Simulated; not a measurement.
**NaCuTe: eigenvalues along the path**

```
CELL_PARAMETERS angstrom
4.38000 0.00000 0.00000
0.00000 4.38000 0.00000
0.00000 0.00000 7.11000
ATOMIC_POSITIONS crystal
Na 0.50000 0.00000 0.16600
Na 0.00000 0.50000 0.83400
Cu 0.00000 0.00000 0.50000
Cu 0.50000 0.50000 0.50000
Te 0.50000 0.00000 0.72300
Te 0.00000 0.50000 0.27700
```

Atom numbers follow the list: Na1, Na2, Cu3, Cu4, Te5, Te6.

The cell is COD entry 7221371, as deposited and not checked against the literature; nothing was relaxed.

Spin–orbit coupling is left out, though it moves levels of the heavy atoms by tenths of an eV or more.

All numbers below come from DFT, PBE, all-electron LAPW, scalar-relativistic.

Sampling and basis: a Γ-centred 7×7×5 k mesh, Fermi–Dirac smearing of 0.03 eV, basis error target 1 meV/atom, no spin polarisation.

Path points, in fractions of the reciprocal vectors: Γ (0.000, 0.000, 0.000), X (0.000, 0.500, 0.000), M (0.500, 0.500, 0.000), Z (0.000, 0.000, 0.500), R (0.000, 0.500, 0.500), A (0.500, 0.500, 0.500). Levels in eV from the valence-band top; bands 35 to 61, counted from the lowest band of the run. The gap is 0.62 eV, direct at Γ.

```
# k(1/Å) point b35 b36 b37 b38 b39 b40 b41 b42 b43 b44 b45 b46 b47 b48 b49 b50 b51 b52 b53 b54 b55 b56 b57 b58 b59 b60 b61
0.000 Γ -12.07 -11.22 -5.20 -3.68 -3.49 -3.49 -3.10 -3.10 -2.85 -2.30 -2.25 -2.03 -1.79 -1.79 -1.74 -0.46 0.00 0.00 0.62 1.42 1.86 3.57 4.13 4.13 6.02 6.03 7.46
0.090 - -12.05 -11.21 -5.18 -3.68 -3.52 -3.48 -3.17 -3.10 -2.84 -2.30 -2.25 -2.04 -1.86 -1.86 -1.66 -0.48 -0.25 -0.01 0.87 1.52 1.99 3.68 3.97 4.15 5.99 6.21 7.35
0.179 - -12.00 -11.20 -5.11 -3.72 -3.63 -3.47 -3.35 -3.12 -2.82 -2.30 -2.25 -2.06 -1.99 -1.94 -1.55 -0.63 -0.55 -0.03 1.24 1.65 2.47 3.69 3.97 4.23 5.85 6.56 6.87
0.269 - -11.92 -11.19 -5.02 -3.93 -3.79 -3.45 -3.45 -3.14 -2.78 -2.31 -2.26 -2.10 -2.10 -2.02 -1.42 -0.95 -0.67 -0.06 1.59 1.75 3.09 3.59 4.31 4.34 5.62 6.34 6.75
0.359 - -11.82 -11.18 -4.91 -4.25 -3.97 -3.45 -3.43 -3.16 -2.73 -2.34 -2.26 -2.17 -2.15 -2.09 -1.27 -1.19 -0.85 -0.12 1.86 1.91 3.20 4.26 4.45 4.49 5.39 5.89 6.55
0.448 - -11.70 -11.18 -4.85 -4.56 -4.08 -3.44 -3.40 -3.20 -2.66 -2.37 -2.28 -2.21 -2.20 -2.17 -1.35 -1.11 -1.06 -0.20 1.99 2.20 3.24 4.29 4.66 5.01 5.17 5.54 6.35
0.538 - -11.57 -11.21 -4.88 -4.80 -4.04 -3.47 -3.37 -3.23 -2.59 -2.40 -2.30 -2.26 -2.25 -2.25 -1.44 -1.24 -0.94 -0.31 2.15 2.43 3.38 4.05 4.80 4.88 5.07 5.28 6.57
0.628 - -11.45 -11.26 -4.95 -4.94 -3.89 -3.56 -3.34 -3.27 -2.51 -2.41 -2.34 -2.34 -2.29 -2.28 -1.47 -1.37 -0.77 -0.44 2.32 2.54 3.58 3.90 4.61 4.76 4.91 5.11 6.60
0.717 X -11.35 -11.35 -4.99 -4.99 -3.71 -3.71 -3.30 -3.30 -2.42 -2.42 -2.39 -2.39 -2.29 -2.29 -1.45 -1.45 -0.60 -0.60 2.48 2.48 3.79 3.79 4.54 4.54 5.00 5.00 6.80
0.807 - -11.33 -11.33 -4.99 -4.99 -3.70 -3.70 -3.31 -3.31 -2.46 -2.46 -2.35 -2.35 -2.29 -2.29 -1.45 -1.45 -0.71 -0.71 2.66 2.66 3.61 3.61 4.30 4.30 5.36 5.36 6.73
0.897 - -11.31 -11.31 -4.99 -4.99 -3.66 -3.66 -3.34 -3.34 -2.50 -2.50 -2.34 -2.34 -2.28 -2.28 -1.48 -1.48 -0.96 -0.96 2.90 2.90 3.36 3.36 4.11 4.11 5.86 5.86 6.63
0.986 - -11.26 -11.26 -5.01 -5.01 -3.60 -3.60 -3.38 -3.38 -2.54 -2.54 -2.37 -2.37 -2.25 -2.25 -1.55 -1.55 -1.21 -1.21 2.54 2.54 3.32 3.32 4.43 4.43 6.28 6.28 6.65
1.076 - -11.20 -11.20 -5.05 -5.05 -3.53 -3.53 -3.39 -3.39 -2.56 -2.56 -2.43 -2.43 -2.22 -2.22 -1.66 -1.66 -1.36 -1.36 2.12 2.12 3.00 3.00 5.21 5.21 6.58 6.58 6.89
1.166 - -11.15 -11.15 -5.13 -5.13 -3.48 -3.48 -3.34 -3.34 -2.57 -2.57 -2.49 -2.49 -2.20 -2.20 -1.77 -1.77 -1.47 -1.47 1.80 1.80 2.62 2.62 6.05 6.05 6.83 6.83 7.33
1.255 - -11.10 -11.10 -5.21 -5.21 -3.45 -3.45 -3.25 -3.25 -2.56 -2.56 -2.54 -2.54 -2.19 -2.19 -1.88 -1.88 -1.56 -1.56 1.62 1.62 2.27 2.27 6.71 6.71 7.12 7.12 7.95
1.345 - -11.06 -11.06 -5.28 -5.28 -3.43 -3.43 -3.16 -3.16 -2.60 -2.60 -2.51 -2.51 -2.18 -2.18 -1.99 -1.99 -1.61 -1.61 1.56 1.56 1.98 1.98 7.13 7.13 7.44 7.44 8.41
1.435 M -11.05 -11.05 -5.31 -5.31 -3.43 -3.43 -3.12 -3.12 -2.62 -2.62 -2.49 -2.49 -2.17 -2.17 -2.05 -2.05 -1.63 -1.63 1.58 1.58 1.86 1.86 7.29 7.29 7.63 7.63 8.37
1.561 - -11.09 -11.05 -5.26 -5.25 -3.46 -3.43 -3.25 -3.13 -2.60 -2.57 -2.55 -2.50 -2.21 -2.17 -1.95 -1.91 -1.62 -1.57 1.52 1.62 2.01 2.16 6.88 7.05 7.14 7.69 8.30
1.688 - -11.22 -11.07 -5.12 -5.08 -3.55 -3.54 -3.42 -3.16 -2.59 -2.54 -2.54 -2.48 -2.24 -2.18 -1.76 -1.65 -1.62 -1.45 1.67 1.75 2.46 2.73 6.17 6.30 6.60 7.22 7.82
1.815 - -11.40 -11.09 -4.94 -4.81 -3.86 -3.63 -3.43 -3.18 -2.60 -2.54 -2.46 -2.39 -2.24 -2.19 -1.61 -1.51 -1.36 -1.33 1.96 2.07 3.13 3.37 5.51 5.67 5.67 5.95 6.89
1.942 - -11.60 -11.12 -4.81 -4.45 -4.05 -3.68 -3.44 -3.20 -2.67 -2.42 -2.36 -2.32 -2.20 -2.19 -1.60 -1.20 -1.20 -1.07 2.25 2.53 3.80 3.84 4.58 4.79 5.28 5.34 5.97
2.068 - -11.79 -11.15 -4.88 -4.03 -3.97 -3.70 -3.45 -3.19 -2.73 -2.30 -2.28 -2.25 -2.15 -2.14 -1.59 -1.01 -0.83 -0.81 2.42 2.52 3.49 3.63 4.34 4.40 5.10 5.73 5.75
2.195 - -11.94 -11.19 -5.04 -3.74 -3.69 -3.59 -3.47 -3.15 -2.79 -2.29 -2.26 -2.08 -2.05 -2.05 -1.61 -0.73 -0.61 -0.45 1.78 2.24 2.67 3.45 4.21 4.34 5.30 6.37 6.76
2.322 - -12.03 -11.21 -5.16 -3.68 -3.56 -3.48 -3.24 -3.11 -2.83 -2.29 -2.25 -2.04 -1.92 -1.87 -1.66 -0.49 -0.33 -0.13 1.07 1.66 2.08 3.79 3.87 4.14 5.92 6.40 7.04
2.449 Γ -12.07 -11.22 -5.20 -3.68 -3.49 -3.49 -3.10 -3.10 -2.85 -2.30 -2.25 -2.03 -1.79 -1.79 -1.74 -0.46 0.00 0.00 0.62 1.42 1.86 3.57 4.13 4.13 6.02 6.03 7.46
2.504 - -12.06 -11.22 -5.18 -3.69 -3.49 -3.49 -3.10 -3.10 -2.85 -2.30 -2.24 -2.03 -1.79 -1.79 -1.74 -0.53 -0.01 -0.01 0.72 1.43 1.87 3.54 4.16 4.16 5.92 6.08 7.26
2.559 - -12.05 -11.24 -5.14 -3.72 -3.49 -3.49 -3.09 -3.09 -2.85 -2.30 -2.24 -2.03 -1.78 -1.78 -1.74 -0.70 -0.04 -0.04 0.94 1.44 1.90 3.45 4.24 4.24 5.67 6.25 7.01
2.615 - -12.04 -11.26 -5.08 -3.78 -3.50 -3.50 -3.08 -3.08 -2.85 -2.30 -2.22 -2.03 -1.78 -1.78 -1.74 -0.89 -0.08 -0.08 1.23 1.46 1.95 3.33 4.38 4.38 5.36 6.50 6.71
2.670 - -12.02 -11.29 -4.99 -3.86 -3.51 -3.51 -3.06 -3.06 -2.85 -2.30 -2.20 -2.03 -1.77 -1.77 -1.74 -1.07 -0.12 -0.12 1.49 1.52 2.02 3.20 4.55 4.55 5.06 6.38 6.83
2.725 - -12.00 -11.32 -4.89 -3.95 -3.51 -3.51 -3.05 -3.05 -2.85 -2.29 -2.18 -2.03 -1.76 -1.76 -1.74 -1.22 -0.17 -0.17 1.52 1.78 2.13 3.08 4.75 4.75 4.79 6.07 6.95
2.780 - -11.98 -11.35 -4.78 -4.06 -3.52 -3.52 -3.04 -3.04 -2.85 -2.29 -2.16 -2.03 -1.75 -1.75 -1.74 -1.33 -0.21 -0.21 1.54 1.94 2.29 2.99 4.57 4.97 4.97 5.79 6.68
2.835 - -11.96 -11.36 -4.68 -4.15 -3.52 -3.52 -3.03 -3.03 -2.85 -2.29 -2.15 -2.03 -1.74 -1.74 -1.74 -1.40 -0.23 -0.23 1.56 2.02 2.44 2.92 4.42 5.15 5.15 5.61 6.46
2.891 Z -11.96 -11.37 -4.64 -4.20 -3.53 -3.53 -3.03 -3.03 -2.85 -2.29 -2.15 -2.03 -1.74 -1.74 -1.74 -1.43 -0.24 -0.24 1.57 2.04 2.51 2.90 4.37 5.23 5.23 5.54 6.37
2.980 - -11.94 -11.36 -4.64 -4.20 -3.55 -3.52 -3.10 -3.04 -2.84 -2.29 -2.15 -2.04 -1.84 -1.81 -1.63 -1.40 -0.34 -0.24 1.66 2.17 2.56 3.04 4.09 5.21 5.33 5.48 6.29
3.070 - -11.90 -11.34 -4.65 -4.25 -3.60 -3.51 -3.26 -3.06 -2.82 -2.29 -2.17 -2.06 -1.95 -1.93 -1.50 -1.34 -0.54 -0.25 1.75 2.60 2.66 3.51 3.62 4.93 5.16 5.89 6.06
3.160 - -11.82 -11.32 -4.71 -4.37 -3.65 -3.49 -3.41 -3.09 -2.78 -2.31 -2.20 -2.09 -2.07 -2.01 -1.36 -1.24 -0.75 -0.26 1.72 2.55 3.22 3.44 4.09 4.64 5.06 5.73 6.28
3.249 - -11.73 -11.29 -4.82 -4.59 -3.65 -3.48 -3.46 -3.13 -2.73 -2.35 -2.24 -2.15 -2.14 -2.09 -1.21 -1.13 -0.89 -0.28 1.59 2.38 3.00 4.15 4.38 4.92 5.06 5.36 6.65
3.339 - -11.62 -11.26 -4.97 -4.85 -3.60 -3.46 -3.43 -3.17 -2.66 -2.38 -2.28 -2.21 -2.20 -2.17 -1.04 -1.02 -0.97 -0.32 1.39 2.10 2.97 4.03 4.77 5.03 5.37 5.60 6.50
3.429 - -11.52 -11.26 -5.13 -5.07 -3.52 -3.41 -3.39 -3.21 -2.59 -2.40 -2.32 -2.26 -2.25 -2.25 -1.00 -0.95 -0.88 -0.38 1.23 1.79 3.08 3.90 4.63 4.77 5.79 6.25 6.70
3.518 - -11.42 -11.28 -5.24 -5.22 -3.43 -3.38 -3.35 -3.26 -2.51 -2.40 -2.35 -2.34 -2.31 -2.29 -0.98 -0.92 -0.72 -0.46 1.18 1.49 3.26 3.72 4.54 4.59 5.93 6.58 6.80
3.608 R -11.34 -11.34 -5.28 -5.28 -3.38 -3.38 -3.30 -3.30 -2.42 -2.42 -2.38 -2.38 -2.31 -2.31 -0.94 -0.94 -0.58 -0.58 1.28 1.28 3.49 3.49 4.52 4.52 6.20 6.20 6.99
3.698 - -11.33 -11.33 -5.26 -5.26 -3.41 -3.41 -3.30 -3.30 -2.45 -2.45 -2.36 -2.36 -2.31 -2.31 -1.00 -1.00 -0.68 -0.68 1.42 1.42 3.57 3.57 4.35 4.35 6.44 6.44 6.88
3.787 - -11.30 -11.30 -5.23 -5.23 -3.49 -3.49 -3.28 -3.28 -2.50 -2.50 -2.36 -2.36 -2.28 -2.28 -1.19 -1.19 -0.85 -0.85 1.72 1.72 3.57 3.57 4.31 4.31 6.26 6.26 7.33
3.877 - -11.25 -11.25 -5.18 -5.18 -3.59 -3.59 -3.25 -3.25 -2.54 -2.54 -2.38 -2.38 -2.25 -2.25 -1.45 -1.45 -1.00 -1.00 2.05 2.05 3.31 3.31 4.76 4.76 5.82 5.82 7.16
3.967 - -11.20 -11.20 -5.14 -5.14 -3.70 -3.70 -3.23 -3.23 -2.57 -2.57 -2.42 -2.42 -2.22 -2.22 -1.65 -1.65 -1.17 -1.17 2.36 2.36 3.08 3.08 4.94 4.94 5.82 5.82 6.59
4.056 - -11.14 -11.14 -5.13 -5.13 -3.76 -3.76 -3.21 -3.21 -2.58 -2.58 -2.47 -2.47 -2.21 -2.21 -1.81 -1.81 -1.35 -1.35 2.66 2.66 2.98 2.98 4.55 4.55 5.70 5.70 6.94
4.146 - -11.09 -11.09 -5.15 -5.15 -3.76 -3.76 -3.19 -3.19 -2.59 -2.59 -2.52 -2.52 -2.19 -2.19 -1.95 -1.95 -1.49 -1.49 2.88 2.88 3.10 3.10 4.12 4.12 5.18 5.18 7.93
4.236 - -11.06 -11.06 -5.19 -5.19 -3.72 -3.72 -3.19 -3.19 -2.58 -2.58 -2.54 -2.54 -2.18 -2.18 -2.07 -2.07 -1.56 -1.56 3.01 3.01 3.37 3.37 3.79 3.79 4.72 4.72 8.93
4.325 A -11.04 -11.04 -5.20 -5.20 -3.69 -3.69 -3.19 -3.19 -2.59 -2.59 -2.55 -2.55 -2.17 -2.17 -2.14 -2.14 -1.59 -1.59 3.10 3.10 3.48 3.48 3.68 3.68 4.50 4.50 9.42
4.452 - -11.08 -11.05 -5.19 -5.15 -3.80 -3.68 -3.23 -3.16 -2.58 -2.57 -2.56 -2.52 -2.22 -2.17 -2.05 -1.98 -1.58 -1.50 2.82 2.96 3.45 3.50 3.73 3.75 4.88 4.98 8.65
4.579 - -11.19 -11.08 -5.14 -4.98 -3.99 -3.64 -3.32 -3.13 -2.59 -2.54 -2.52 -2.46 -2.24 -2.18 -1.91 -1.64 -1.58 -1.27 2.38 2.72 3.54 3.55 3.93 4.00 5.61 5.89 7.37
4.706 - -11.35 -11.13 -5.04 -4.71 -4.16 -3.60 -3.44 -3.12 -2.62 -2.46 -2.44 -2.39 -2.24 -2.19 -1.71 -1.57 -1.31 -0.97 2.11 2.67 3.58 3.76 4.22 4.45 6.07 6.21 6.68
4.832 - -11.53 -11.19 -4.90 -4.35 -4.24 -3.56 -3.56 -3.11 -2.68 -2.35 -2.34 -2.32 -2.20 -2.19 -1.56 -1.44 -1.14 -0.70 2.15 2.86 3.49 4.02 4.56 4.65 5.30 5.66 5.78
4.959 - -11.70 -11.26 -4.76 -4.26 -3.93 -3.63 -3.54 -3.10 -2.74 -2.29 -2.25 -2.17 -2.15 -2.14 -1.56 -1.15 -1.11 -0.51 2.50 3.08 3.12 3.76 4.25 4.49 5.14 5.38 5.79
5.086 - -11.84 -11.32 -4.67 -4.24 -3.62 -3.53 -3.50 -3.07 -2.79 -2.28 -2.19 -2.08 -2.05 -1.98 -1.58 -1.27 -0.73 -0.38 2.40 2.72 3.00 3.30 3.76 4.62 5.08 5.79 6.05
5.213 - -11.93 -11.36 -4.64 -4.21 -3.56 -3.53 -3.16 -3.05 -2.83 -2.29 -2.16 -2.04 -1.90 -1.81 -1.63 -1.38 -0.39 -0.28 1.80 2.25 2.66 3.14 3.90 5.18 5.18 5.66 6.21
5.340 Z -11.96 -11.37 -4.64 -4.20 -3.53 -3.53 -3.03 -3.03 -2.85 -2.29 -2.15 -2.03 -1.74 -1.74 -1.74 -1.43 -0.24 -0.24 1.57 2.04 2.51 2.90 4.37 5.23 5.23 5.54 6.37
5.445 - -11.95 -11.36 -4.68 -4.16 -3.55 -3.52 -3.10 -3.04 -2.84 -2.29 -2.16 -2.04 -1.84 -1.81 -1.63 -1.38 -0.33 -0.23 1.66 2.14 2.50 3.06 4.14 5.14 5.34 5.46 6.38
5.550 - -11.91 -11.32 -4.77 -4.13 -3.60 -3.50 -3.27 -3.07 -2.82 -2.29 -2.18 -2.06 -1.96 -1.93 -1.51 -1.29 -0.49 -0.22 1.70 2.29 2.66 3.51 3.90 4.94 5.05 5.69 6.29
5.656 - -11.86 -11.27 -4.85 -4.19 -3.70 -3.48 -3.42 -3.10 -2.78 -2.31 -2.22 -2.10 -2.08 -2.01 -1.38 -1.24 -0.60 -0.20 1.59 2.15 3.32 3.73 4.21 4.72 4.75 5.99 6.05
5.761 - -11.78 -11.23 -4.90 -4.37 -3.85 -3.45 -3.44 -3.14 -2.73 -2.34 -2.25 -2.16 -2.14 -2.09 -1.30 -1.24 -0.68 -0.20 1.46 2.13 3.57 4.29 4.40 4.64 4.76 5.75 6.38
5.866 - -11.68 -11.21 -4.93 -4.61 -3.95 -3.42 -3.41 -3.19 -2.66 -2.38 -2.28 -2.21 -2.20 -2.17 -1.37 -1.09 -0.88 -0.23 1.59 2.21 3.53 4.16 4.64 4.73 5.40 5.46 6.52
5.971 - -11.57 -11.22 -4.96 -4.81 -3.96 -3.45 -3.38 -3.23 -2.59 -2.40 -2.30 -2.26 -2.25 -2.25 -1.43 -1.14 -0.93 -0.32 1.93 2.36 3.48 3.98 4.69 4.74 5.24 5.59 6.67
6.077 - -11.45 -11.26 -4.98 -4.94 -3.87 -3.55 -3.34 -3.27 -2.51 -2.41 -2.34 -2.34 -2.29 -2.28 -1.46 -1.35 -0.76 -0.44 2.27 2.50 3.55 3.88 4.57 4.88 4.98 5.09 6.64
6.182 X -11.35 -11.35 -4.99 -4.99 -3.71 -3.71 -3.30 -3.30 -2.42 -2.42 -2.39 -2.39 -2.29 -2.29 -1.45 -1.45 -0.60 -0.60 2.48 2.48 3.79 3.79 4.54 4.54 5.00 5.00 6.80
```

The run behind this (6 atoms in its input) took 1.9 min (wall time) on 2 threads (processor not recorded). The program was a development build.
